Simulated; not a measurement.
Crystal: MnPSe3.

```
Se Mn P
1.0
     3.19978    1.84739    6.90550
    -3.19978    1.84739    6.90550
     0.00000   -3.69479    6.90550
Se Mn P
6 2 2
Direct
  0.25059 0.91107 0.58486
  0.91107 0.58486 0.25059
  0.58486 0.25059 0.91107
  0.74941 0.08893 0.41514
  0.08893 0.41514 0.74941
  0.41514 0.74941 0.08893
  0.16762 0.16762 0.16762
  0.83238 0.83238 0.83238
  0.44642 0.44642 0.44642
  0.55358 0.55358 0.55358
```

The cell is a database's computed one.

| Item | Value |
| --- | --- |
| Program | unnamed code |
| Task | relaxation of cell and atoms |
| Functional | PBEsol |
| Potentials or basis | built-in PAW |
| Cutoff | 420 eV (not typed: the program's choice for these potentials) |
| k mesh | 5 × 5 × 5 |
| Occupations | fermi-dirac, width 0.05 eV |
| Spin | collinear spin, ferromagnetic start |
| Starting moments | [0.0, 0.0, 0.0, 0.0, 0.0, 0.0, 4.0, 4.0, 0.0, 0.0] μB |

At the start: volume 24.49 Å³/atom.

Problem. How do energy, volume and symmetry change on relaxing?

Solution. It ends after 8 steps and the volume is 22.18 Å³/atom (-9.5 %); space group R-3 (No. 148, to 0.05 Å); moment 8.59 μB per cell.

Step by step:
```
step  energy change (eV)  largest force (eV/Å)  volume (Å³)
   1              0.0000                0.3669       244.92
   2             -0.1401                0.1774       224.91
   3             -0.1718                0.1107       228.66
   4             -0.1811                0.0623       226.69
   5             -0.1890                0.0343       223.77
   6             -0.1907                0.0306       220.81
   7             -0.1912                0.0023       221.76
   8             -0.1883                0.0023       221.76
```

Final structure:
```cif
data_structure
_symmetry_space_group_name_H-M 'P 1'
_symmetry_Int_Tables_number 1
_cell_length_a 7.5383
_cell_length_b 7.5383
_cell_length_c 7.5383
_cell_angle_alpha 48.689
_cell_angle_beta 48.689
_cell_angle_gamma 48.689
_cell_volume 221.76
loop_
_atom_site_label
_atom_site_type_symbol
_atom_site_fract_x
_atom_site_fract_y
_atom_site_fract_z
_atom_site_occupancy
Se1 Se 0.23436 0.93034 0.58308 1
Se2 Se 0.93034 0.58308 0.23436 1
Se3 Se 0.58308 0.23436 0.93034 1
Se4 Se 0.76564 0.06966 0.41692 1
Se5 Se 0.06966 0.41692 0.76564 1
Se6 Se 0.41692 0.76564 0.06966 1
Mn1 Mn 0.16680 0.16680 0.16680 1
Mn2 Mn 0.83320 0.83320 0.83320 1
P1 P 0.44406 0.44406 0.44406 1
P2 P 0.55594 0.55594 0.55594 1
```

Caveat: the plane-wave basis is chosen anew once the cell has moved, so the energies of steps on either side of that aren't comparable; only a ferromagnetic start was run, and an antiferromagnetic order may lie lower in energy; the PAW data sets come from PBE, with cores solved anew for the run's functional, which leaves a small shift of forces and pressure.

A run of the PBEsol cell relaxation behind this (10 atoms in its input) needed 3.5 min of wall time on 4 threads of Arm Neoverse V2, with a peak memory of 1.3 GiB. The command was `dft run input.yaml --threads 4 --pin off --max-ram 11264MiB --backend cpu --events-out ev --progress --plain --runs-dir out`. The host was shared with other jobs. The program was a development build.
